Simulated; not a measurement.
# GaP (F-43m): settings compared

One crystal, GaP, is run at these levels: r2SCAN+rVV10, RPBE+D3(BJ), revPBE0, LDA+D3(BJ)-ATM; tasks: electrostatic potential, atomic charges, single point.

Everything below comes from runs of the program. Logs are shortened: lines on timing, memory, paths and dates and some standing lists are left out, and cuts for length are marked.

**Measured values to compare with.**

From “Stacking defects in GaP nanowires: Electronic structure and optical properties”, 2018, arxiv:1810.01194, for a bulk crystal of GaP at 10 K: band gap 2.34 eV (indirect).

How close the calculation comes is told below.

## (1) The structure

It takes space group F-43m (No. 216, cubic). The conventional cell has a = 5.451 Å, b = 5.451 Å, c = 5.451 Å, α = 90.00°, β = 90.00°, γ = 90.00°. Around Ga (site symmetry -43m) lie 4 P at 2.36 Å. P (site symmetry -43m) is surrounded by 4 Ga at 2.36 Å.

## (2) Electrostatic potential, r2SCAN+rVV10

Contents of input.yaml:

```yaml
crystal:
  lattice:
    - [0.0, 2.72525, 2.72525]
    - [2.72525, 0.0, 2.72525]
    - [2.72525, 2.72525, 0.0]
  atoms:
    - { symbol: Ga, position: [0.0, 0.0, 0.0] }
    - { symbol: P, position: [0.75, 0.75, 0.75] }
hamiltonian:
  xc: r2scan
  pseudopotentials: { kind: paw }
  dispersion: rvv10
kpoints:
  mp_grid: { grid: [8, 8, 8] }
scf:
  occupations: { method: tetrahedron }
output:
  forces: true
  stress: true
  write_density: true
  write_potential: true
  elf: true
  volumetric_format: npy
```

Potentials or basis: built-in PAW.

Run with:

```console
$ dft run input.yaml --threads 1 --pin off --max-ram 2560MiB --backend cpu --events-out ev --progress --plain --runs-dir out
```

Standard output:

```text
Warning: output.forces, output.stress, relax.cell or npt_langevin: where a Kohn–Sham band that disperses or a degenerate level is filled in part under the method tetrahedron, the forces or the stress that this run publishes need not agree with its energy (scf.occupations.method in the input reference, under Limitations); prefer a smearing scheme for the forces or the stress
Warning: RAYON_NUM_THREADS=1 ignored (pool sized by the plan → 1); use --threads N
Engine: dft, aarch64-unknown-linux-gnu
Pseudopotentials: kind: paw
Pseudopotential: Ga, paw, valence charge 13, recommended cutoff 500 eV (meta_gga), Ga.paw
Pseudopotential: P, paw, valence charge 5, recommended cutoff 500 eV (meta_gga), P.paw
Functional definition: r2SCAN+rVV10
  parameter k0 = 0.174
  parameter k1 = 0.065
  parameter a1 = 4.9479
  exchange = r2scan_x(k0 = k0, k1 = k1, a1 = a1)
  correlation = r2scan_c + rvv10(11.95, 0.0093)
Crystal: 2 atoms, lattice volume = 40.481 Å³
Basis set: ecut = 500 eV, 965 PW (Γ), exchange–correlation on 128×128×128 points (64 copies of the dense FFT grid, shifted against one another)
Bands: 13, of which v1, the nominal top of the filled ones, is band 9 counted from 1 (8 counted from 0)
Symmetry: 24 space group operations
Space group: F-43m (ITA 216), of the structure as read, at distance tolerance 3.4e-5 Å
k-points: 29 of 512 (time reversal used)
Non-local potential: Ga, projectors of the file, l = 0: 2, l = 1: 2, l = 2: 3, l = 3: 1
Non-local potential: P, projectors of the file, l = 0: 2, l = 1: 2, l = 2: 2
PAW form: soft (Blöchl's): semilocal exchange-correlation on the pseudo side does not see the compensation charge
rVV10 density: all electrons in the spheres
PAW frozen core: Ga, regenerated for the run's functional (the file was generated under x = pbe(κ = 0.804, μ = 0.2195149727645171), c = pbe(β = 0.06672455060314922))
PAW frozen core: P, regenerated for the run's functional (the file was generated under x = pbe(κ = 0.804, μ = 0.2195149727645171), c = pbe(β = 0.06672455060314922))
PAW one-centre angular grid: Ga, 590 points (default); XC on 160 Gauss nodes
PAW one-centre angular grid: P, 302 points (default); XC on 160 Gauss nodes
Initial density: superposition of atomic densities (neutral atoms: chi_scale 0, normalization atom), corrected by the library's trained network
Initial wavefunctions: pseudopotential atomic-orbital guess
Functional: x = r2scan, c = r2scan + rvv10(b = 11.95, C = 0.0093); τ floored in thin density (d = 2e-4 eV/Å³)
SCF iter   1: F=—  HF=-4548.790617 eV  |F-HF|=—  |Δ(HF+E_count)|=         —  Δρ=8.63e-3  dr2=2.00e-2  dr2_τ=7.13e-3  ethr=1.77e-3  ⟨swp⟩=6.2  Hψ=2537  notcnv=0
preconditioner: auto → none  [insulator: Δε(μ)=1.772 eV  Ē_g=16.356 eV  n_scr=14 (ndim 8)  ℏωp=24.8 eV  f_vac=0.011  ε∞_Penn≈3.3]
SCF iter   2: F=—  HF=-4548.800349 eV  |F-HF|=—  |Δ(HF+E_count)|=   9.73e-3  Δρ=2.32e-3  dr2=3.21e-3  dr2_τ=1.04e-4  ethr=1.11e-4  ⟨swp⟩=3.0  Hψ=1076  notcnv=0
SCF iter   3: F=—  HF=-4548.798830 eV  |F-HF|=—  |Δ(HF+E_count)|=   1.52e-3  Δρ=1.71e-3  dr2=5.29e-4  dr2_τ=7.88e-6  ethr=1.78e-5  ⟨swp⟩=2.4  Hψ=768  notcnv=0
SCF iter   4: F=—  HF=-4548.799022 eV  |F-HF|=—  |Δ(HF+E_count)|=   1.91e-4  Δρ=1.98e-4  dr2=2.77e-5  dr2_τ=5.89e-7  ethr=2.94e-6  ⟨swp⟩=3.8  Hψ=795  notcnv=0
SCF iter   5: F=—  HF=-4548.799015 eV  |F-HF|=—  |Δ(HF+E_count)|=   7.01e-6  Δρ=6.98e-5  dr2=1.43e-6  dr2_τ=2.11e-8  ethr=1.54e-7  ⟨swp⟩=2.9  Hψ=655  notcnv=0
SCF iter   6: F=-4548.799014 eV  HF=-4548.799014 eV  |F-HF|=5.19e-8  |Δ(HF+E_count)|=   3.50e-7  Δρ=8.17e-6  dr2=2.39e-8  dr2_τ=2.70e-9  ethr=5.56e-10  ⟨swp⟩=7.2  Hψ=2639  notcnv=0
SCF 1 converged in 6 iterations: F = -4548.799014 eV  dr2 = 2.39e-8
SCF converged after 6 iterations
Stability not checked: this state was not tested for a lower state beside it, because cold or Methfessel-Paxton smearing, or corrected tetrahedra, fill the levels in a way that the test cannot read (fill_not_monotonic; see scf.lower_state_search)
Free energy (F): -4548.799014 eV
Harris-Foulkes:  -4548.799014 eV  (|F-HF|=5.19e-8)
Internal energy: -4548.799014 eV  (E = F + TS)
E sigma→0 (E₀):  -4548.799014 eV
Fermi energy:    6.891904 eV
--- Per-component energies (eV) ---
  E_band       = -67.659511
  E_kinetic    = 185.335411
  E_local      = -2202.107627  (includes V_loc(G=0)·N_el)
  E_nonlocal   = 460.334779
  E_hartree    = 1020.051405
  E_xc         = -119.250528
  E_vxc        = -124.398010  (∫ρ·V_xc dr)
  E_paw        = -2579.773586  (= ΣΔE_a)
  E_vpaw       = -432.944427  (= ΣTr[D̂ρ^β])
  E_aug_tail   = -0.000013  (compensation charges beyond the density's cutoff)
  E_vtau       = 6.010996  (kinetic-family band-sum trace: ∫τ·v_τ [+ j·A + Jᵃ·Aᵃ] dr)
  E_ewald      = -1312.644944
  E_core_change = -0.743912  (= ΣΔE_core)
  E_smearing   = -0.000000  (= −TS)
  E_closure    = -0.000000  (closes the sum)
  Σ components = -4548.799014   (vs F -4548.799014, Δ=0.00e0)
--- Forces (eV/Å), atoms counted from 1 ---
  atom   1  Ga    -0.00000000     0.00000000    -0.00000000
  atom   2  P      0.00000000    -0.00000000     0.00000000
  max |Σ_I F_I| component: 7.40e-17 eV/Å
--- Stress (GPa, compression-positive) ---
       -0.704128      -0.000000      -0.000000
       -0.000000      -0.704128       0.000000
       -0.000000       0.000000      -0.704128
  P = ⅓ Tr σ = -0.7041 GPa (-7.041 kbar)
--- Band table (eV; the first three rows and the last of 29) ---
  k-point 0: bands = ["-8.0791", "-8.0791", "-8.0791", "-7.9663", "-7.9663", "-6.1451", "6.8919", "6.8919", "6.8919", "9.2360", "11.0511", "11.0511", "11.0511"]
  k-point 1: bands = ["-8.0958", "-8.0741", "-8.0741", "-7.9664", "-7.9664", "-5.9309", "5.2616", "6.6520", "6.6520", "9.7680", "11.4181", "11.4181", "11.7272"]
  k-point 2: bands = ["-8.1312", "-8.0631", "-8.0631", "-7.9650", "-7.9650", "-5.3269", "2.9142", "6.1982", "6.1982", "9.4147", "11.9463", "11.9463", "13.7475"]
  k-point 28: bands = ["-8.1926", "-8.0360", "-8.0140", "-7.9829", "-7.9569", "-2.9433", "0.1464", "3.1604", "3.3295", "11.8799", "12.1817", "13.3890", "13.4502"]
```

rho_z.tsv:

```text
# z_ang	rho[e/angstrom^3]
# format = dft-planar-average/11
# lattice	0.000000000	2.725250000	2.725250000
# lattice	2.725250000	0.000000000	2.725250000
# lattice	2.725250000	2.725250000	0.000000000
# sites	2
# site	31	0.000000000	0.000000000	0.000000000
# site	15	4.087875000	4.087875000	4.087875000
0.000000	1.504806e0
0.120440	1.359542e0
0.240880	1.049072e0
0.361321	7.150549e-1
0.481761	4.584064e-1
0.602201	2.992268e-1
[... 24 lines left out ...]
3.613205	1.153946e0
3.733645	1.414407e0
```

Wall time 6.8 s (1 thread of Arm Neoverse V1, shared host); peak memory 0.45 GiB.

What came out:

- Free energy: -4548.7990 eV
- Pressure: -0.7 GPa
- Band gap on the k mesh: 1.85 eV, indirect (least direct gap 2.34 eV)

Caveat: the PAW data sets come from PBE, with cores solved anew for the run's functional, which leaves a small shift of forces and pressure; with tetrahedron occupations forces and stress needn't match the slope of the energy.

## (3) Atomic charges, RPBE+D3(BJ) (cell strained at random at fixed volume)

Contents of input.yaml:

```yaml
crystal:
  lattice:
    - [0.0034, 2.767539, 2.77277]
    - [2.716692, 0.031392, 2.744778]
    - [2.703644, 2.726499, 0.04444]
  atoms:
    - { symbol: Ga, position_ang: [0.0, 0.0, 0.0] }
    - { symbol: P, position_ang: [4.067802, 4.1440725, 4.171491] }
hamiltonian:
  xc: rpbe
  pseudopotentials: { kind: paw, source: dft }
  dispersion: d3bj
kpoints:
  mp_grid: { grid: [7, 7, 7] }
scf:
  occupations: { method: gaussian, width: 0.1 }
output:
  forces: true
  stress: true
  eigenvalues: true
  bader: true
  populations: true
```

Potentials or basis: built-in PAW earlier set.

Run with:

```console
$ dft run input.yaml --threads 1 --pin off --max-ram 2560MiB --backend cpu --events-out ev --progress --plain --runs-dir out
```

Standard output:

```text
Warning: RAYON_NUM_THREADS=1 ignored (pool sized by the plan → 1); use --threads N
[... 2 set-up lines as earlier in the session ...]
Pseudopotential: Ga, paw, valence charge 21, recommended cutoff 1020 eV (normal), Ga.paw
Pseudopotential: P, paw, valence charge 5, recommended cutoff 600 eV (normal), P.paw
Functional definition: RPBE
  parameter kappa = 0.804
  parameter beta = 0.06672455060314922
  exchange = rpbe_x(kappa = kappa, mu = beta*pi^2/3)
  correlation = pbe_c(beta = beta)
Crystal: 2 atoms, lattice volume = 40.481 Å³
Basis set: ecut = 1020 eV, 2971 PW (Γ), exchange–correlation on 96×90×90 points (8 copies of the dense FFT grid, shifted against one another)
Bands: 17, of which v1, the nominal top of the filled ones, is band 13 counted from 1 (12 counted from 0)
Symmetry: 1 space group operations
Space group: P1 (ITA 1), of the structure as read, at distance tolerance 3.4e-5 Å
k-points: 172 of 343 (time reversal used)
Non-local potential: Ga, projectors of the file, l = 0: 3, l = 1: 3, l = 2: 3, l = 3: 2
Non-local potential: P, projectors of the file, l = 0: 2, l = 1: 2, l = 2: 1
[... 1 set-up line as earlier in the session ...]
PAW frozen core: Ga, regenerated for the run's functional, and the local potential with it (the file was generated under x = pbe(κ = 0.804, μ = 0.2195149727645171), c = pbe(β = 0.06672455060314922))
PAW frozen core: P, regenerated for the run's functional, and the local potential with it (the file was generated under x = pbe(κ = 0.804, μ = 0.2195149727645171), c = pbe(β = 0.06672455060314922))
PAW one-centre angular grid: Ga, 590 points (default); XC on 64 Gauss nodes
PAW one-centre angular grid: P, 110 points (default); XC on 64 Gauss nodes
Initial density: superposition of atomic densities (chi_scale 0.1, normalization cell, long waves kept (reshape's long-wave potential 0.00 eV rms))
[... 1 set-up line as earlier in the session ...]
Functional: x = rpbe, c = pbe(β = 0.06672455060314922)
SCF iter   1: F=—  HF=-9182.026494 eV  |F-HF|=—  |Δ(HF+E_count)|=         —  Δρ=3.93e-2  dr2=6.51e-1  ethr=3.10e-3  ⟨swp⟩=7.5  Hψ=18848  notcnv=0
preconditioner: auto → none  [insulator: Δε(μ)=1.864 eV  Ē_g=15.419 eV  σ=0.100 eV  W_gap=1.00  n_scr=14 (ndim 8)  ℏωp=24.8 eV  f_vac=0.000  D(μ)=0.00/eV (n_scr^D=0)  ε∞_Penn≈3.6]
SCF iter   2: F=—  HF=-9181.917146 eV  |F-HF|=—  |Δ(HF+E_count)|=   1.09e-1  Δρ=1.88e-2  dr2=9.25e-2  ethr=2.50e-3  ⟨swp⟩=3.0  Hψ=5438  notcnv=0
SCF iter   3: F=—  HF=-9181.920807 eV  |F-HF|=—  |Δ(HF+E_count)|=   3.66e-3  Δρ=7.77e-3  dr2=1.55e-2  ethr=3.56e-4  ⟨swp⟩=3.5  Hψ=5262  notcnv=0
SCF iter   4: F=—  HF=-9181.920259 eV  |F-HF|=—  |Δ(HF+E_count)|=   5.48e-4  Δρ=4.32e-3  dr2=2.36e-3  ethr=5.97e-5  ⟨swp⟩=2.0  Hψ=5160  notcnv=0
SCF iter   5: F=—  HF=-9181.919825 eV  |F-HF|=—  |Δ(HF+E_count)|=   4.34e-4  Δρ=5.19e-4  dr2=5.01e-5  ethr=9.06e-6  ⟨swp⟩=2.0  Hψ=4339  notcnv=0
SCF iter   6: F=—  HF=-9181.919969 eV  |F-HF|=—  |Δ(HF+E_count)|=   1.45e-4  Δρ=7.91e-5  dr2=1.42e-6  ethr=1.93e-7  ⟨swp⟩=2.0  Hψ=3612  notcnv=0
SCF iter   7: F=-9181.919974 eV  HF=-9181.919974 eV  |F-HF|=7.13e-8  |Δ(HF+E_count)|=   4.67e-6  Δρ=1.50e-5  dr2=6.50e-8  ethr=3.85e-10  ⟨swp⟩=6.7  Hψ=20519  notcnv=0
SCF 1 converged in 7 iterations: F = -9181.919974 eV  dr2 = 6.50e-8
SCF converged after 7 iterations
Free energy (F): -9181.919974 eV
Harris-Foulkes:  -9181.919974 eV  (|F-HF|=7.13e-8)
Internal energy: -9181.919974 eV  (E = F + TS)
E sigma→0 (E₀):  -9181.919974 eV
Fermi energy:    8.776961 eV
--- Per-component energies (eV) ---
  E_band       = -829.834445
  E_kinetic    = 853.819287
  E_local      = -9687.876203  (includes V_loc(G=0)·N_el)
  E_nonlocal   = 1831.156906
  E_hartree    = 3738.766001
  E_xc         = -262.854966
  E_vxc        = -270.470750  (∫ρ·V_xc dr)
  E_paw        = -2607.881683  (= ΣΔE_a)
  E_vpaw       = -1034.001534  (= ΣTr[D̂ρ^β])
  E_aug_tail   = -0.000034  (compensation charges beyond the density's cutoff)
  E_ewald      = -3044.410557
  E_disp       = -2.569829  (pairwise vdW)
  E_core_change = -0.068896  (= ΣΔE_core)
  E_smearing   = -0.000000  (= −TS)
  E_closure    = -0.000000  (closes the sum)
  Σ components = -9181.919974   (vs F -9181.919974, Δ=0.00e0)
--- Forces (eV/Å), atoms counted from 1 ---
  atom   1  Ga    -0.23528766    -0.05803831     0.03920313
  atom   2  P      0.23525356     0.05803203    -0.03920063
  max |Σ_I F_I| component: 3.41e-5 eV/Å
--- Stress (GPa, compression-positive) ---
       -6.385368       0.358974      -0.573475
        0.358974      -6.932716      -2.419950
       -0.573475      -2.419950      -7.069251
  P = ⅓ Tr σ = -6.7958 GPa (-67.958 kbar)
--- Band table (eV; the first three rows and the last of 172) ---
  k-point 0: bands = ["-135.5012", "-86.1482", "-86.1477", "-86.1421", "-6.5459", "-6.5396", "-6.5383", "-6.4429", "-6.4412", "-4.5022", "7.9092", "7.9810", "7.9984", "9.9019", "11.7136", "11.8908", "12.1038"]
  k-point 1: bands = ["-135.5012", "-86.1482", "-86.1477", "-86.1421", "-6.5640", "-6.5333", "-6.5319", "-6.4429", "-6.4413", "-4.2301", "6.1100", "7.6012", "7.6744", "10.4046", "12.1756", "12.3801", "12.8791"]
  k-point 2: bands = ["-135.5012", "-86.1482", "-86.1477", "-86.1421", "-6.6013", "-6.5207", "-6.5198", "-6.4404", "-6.4391", "-3.4736", "3.5747", "7.0900", "7.1603", "9.9684", "12.6576", "12.8844", "15.0630"]
  k-point 171: bands = ["-135.5012", "-86.1482", "-86.1477", "-86.1421", "-6.6237", "-6.5135", "-6.5109", "-6.4429", "-6.4331", "-2.3507", "1.5587", "5.6000", "6.6180", "10.8539", "12.6412", "13.5322", "16.2429"]
--- Löwdin populations: 2 sites ---
  site symbol       q [e]
     0     Ga     20.9036
     1      P      5.0479
  spilling = 0.001865 (of n_electrons = 26.000000)
--- Bader charges: 2 sites ---
  site symbol  charge [e]  shift [e]
     0     Ga      0.8907     0.0000
     1      P     -0.8907     0.0000
  estimated error of the sums over rays = 3.4e-4 e
```

It took 67 s on 1 thread of Arm Neoverse V1, shared host; peak memory 0.64 GiB.

What came out:

| Property | Result |
| --- | --- |
| Free energy | -9181.9200 eV |
| Pressure | -6.8 GPa |
| Largest force | 0.245 eV/Å |
| Band gap on the k mesh | 1.56 eV, indirect (least direct gap 1.90 eV) |
| Bader charges | Ga +0.89; P -0.89 e |

Forces in eV/Å, atoms in the order of the input:
```
Ga  -0.235 -0.058  0.039
P    0.235  0.058 -0.039
```

Levels at points of the mesh, in eV from the valence-band top:
```
           k point  band 11  band 12  band 13  band 14  band 15  band 16
(0.00, 0.00, 0.00)    -0.09    -0.02     0.00     1.90     3.72     3.89
```

Caveat: odd divisions of the mesh miss points on the zone boundary, where band edges often lie, so the gap on the mesh can be too wide; the PAW data sets come from PBE, with cores solved anew for the run's functional, which leaves a small shift of forces and pressure. A k mesh can miss the band edges.

## (4) Single point, revPBE0

Contents of input.yaml:

```yaml
crystal:
  lattice:
    - [0.0, 2.72525, 2.72525]
    - [2.72525, 0.0, 2.72525]
    - [2.72525, 2.72525, 0.0]
  atoms:
    - { symbol: Ga, position: [0.0, 0.0, 0.0] }
    - { symbol: P, position: [0.75, 0.75, 0.75] }
hamiltonian:
  xc: revpbe0
  pseudopotentials: { kind: paw }
kpoints:
  mp_grid: { grid: [4, 4, 4] }
scf:
  occupations: { method: gaussian, width: 0.15 }
output:
  forces: true
  stress: true
  eigenvalues: true
```

Potentials or basis: built-in PAW.

Run with:

```console
$ dft run input.yaml --threads 1 --pin off --max-ram 2560MiB --backend cpu --events-out ev --progress --plain --runs-dir out
```

It took 11 s on 1 thread of Arm Neoverse V1, shared host; peak memory 0.53 GiB.

Results (log left out):

```
Free energy            : -4545.4524 eV
Pressure               : 2.1 GPa
Band gap on the k mesh : 3.06 eV, indirect (least direct gap 3.62 eV)
```

Levels at points of the mesh, in eV from the valence-band top:
```tsv
k point	band 6	band 7	band 8	band 9	band 10	band 11	band 12	band 13
(0.00, 0.00, 0.00)	-13.82	0.00	0.00	0.00	3.62	5.51	5.51	5.51
(0.00, 0.00, -0.50)	-11.59	-7.28	-1.23	-1.23	3.29	6.37	6.37	10.08
(0.00, -0.50, -0.50)	-10.61	-7.38	-2.95	-2.95	3.06	3.34	12.85	12.85
```

Caveat: the k mesh is coarse (spacing up to 0.50 Å⁻¹), so the values aren't converged; the PAW data sets come from PBE, with cores solved anew for the run's functional, which leaves a small shift of forces and pressure; the thresholds are loose for stress.

(Continued in part 2 of 2.)
